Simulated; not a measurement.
Input and command of a plane-wave DFT calculation:

```yaml
crystal:
  lattice:
    - [3.2396411234, 0.0, 0.0]
    - [-1.6198205617, 2.8056115121, 0.0]
    - [0.0, 0.0, 5.09689373]
  atoms:
    - { symbol: Al, position: [0.0, 0.0, 0.99926377] }
    - { symbol: Ga, position: [0.6666666667, 0.3333333333, 0.49717421] }
    - { symbol: "N", position: [0.6666666667, 0.3333333333, 0.11180364] }
    - { symbol: "N", position: [0.0, 0.0, 0.62815839] }
basis:
  ecutwfc: 500
kpoints:
  mp_grid: { grid: [12, 12, 6] }
hamiltonian:
  xc: r2scan
scf:
  occupations: { method: gaussian, width: 0.05 }
output:
  forces: true
  stress: true
  eigenvalues: true
```

```bash
dft run input.yaml --threads 1 --pin off --max-ram 2560MiB --backend cpu --events-out ev --progress --plain --runs-dir out
```

Processor: Arm Neoverse V2, 1 thread, on a host shared with other jobs.

Estimate time, memory and problem size.

About 18 s on 1 thread of Arm Neoverse V2, with other jobs on the host, peak memory 0.49 GiB. It solves 17 bands at 100 k points (the mesh reduced by the symmetry that the task leaves, which can be less than the crystal's) with about 1141 plane waves, in 8 SCF iterations.
